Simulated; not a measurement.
**MnAu: equation of state with PBEsol**

MnAu:

```
CELL_PARAMETERS angstrom
3.20776 0.00000 0.00000
0.00000 3.20776 0.00000
0.00000 0.00000 3.20776
ATOMIC_POSITIONS crystal
Au 0.00000 0.00000 0.00000
Mn 0.50000 0.50000 0.50000
```

The cell comes from a database or a generator and needn't be the stable form of this composition.

```
Program             : unnamed code
Task                : equation of state
Functional          : PBEsol
Potentials or basis : all-electron LAPW, scalar-relativistic
Basis error allowed : 0.0005 eV/atom
k mesh              : 8 × 8 × 8
Occupations         : fermi-dirac, width 0.05 eV
Spin                : collinear spin, ferromagnetic start
Starting moments    : [0.0, 4.0] μB
```

The equilibrium volume is 15.63 Å³/atom and the bulk modulus is 127 GPa. The pressure derivative of the bulk modulus is 5.1 (rough: it moves with the points fitted).

Energy against volume, from the lowest point:
```
volume (Å³/atom)  energy (meV/atom)
          15.513               0.00
          15.843               0.75
          16.173               6.74
          16.503              17.18
          16.834              31.50
          17.164              49.28
          17.494              70.22
```

All runs of the series together: 2.4 min on 2 threads of Arm Neoverse V1 (shared host).

The run has no spin-orbit coupling, so splittings on Au are missing.
